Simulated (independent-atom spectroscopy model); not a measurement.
CaSi₃Ir: photoelectron survey

Material: CaSi₃Ir, density 6.06 g/cm³ (from a DFT-relaxed cell). Simulated without chemical shifts from Dirac-Slater cross sections, dipole angular factors and TPP-2M paths; analyser transmission is flat. The TPP-2M gap parameter is set to 0, which shortens the paths if the solid is an insulator. Listed are full shells bound by more than 14 eV, with kinetic energy above 150 eV and area above 1 % of the strongest (a doublet is listed only if both partners pass the cuts on binding and kinetic energy, and then whole if its stronger partner passes 1 %); Auger lines and the 2s levels of N, O and F are left out, and shallow levels are bands in real solids.

Conditions: photon energy 1253.6 eV, 90° between source and analyser.

```tsv
binding energy (eV)	assignment	relative intensity
25.4	Ca 3p	6.8
44.3	Ca 3s	4.6
48.0	Ir 5p3/2	11.1
60.8	Ir 4f7/2	100.0
63.0	Ir 5p1/2	4.6
63.8	Ir 4f5/2	78.2
95.2	Ir 5s	5.1
99.2	Si 2p3/2	21.3
99.8	Si 2p1/2	10.9
149.7	Si 2s	36.6
296.3	Ir 4d5/2	97.6
311.9	Ir 4d3/2	64.0
346.2	Ca 2p3/2	36.7
349.7	Ca 2p1/2	18.7
438.4	Ca 2s	25.4
495.8	Ir 4p3/2	41.9
577.8	Ir 4p1/2	13.7
691.1	Ir 4s	12.4
```

Q: How do the shares of the listed intensity compare with the atomic fractions?

A: Ir: 72.7 % of the intensity, 20.0 % of the atoms; Ca: 15.6 % of the intensity, 20.0 % of the atoms; Si: 11.7 % of the intensity, 60.0 % of the atoms. Subshell cross sections and mean free paths differ from peak to peak.
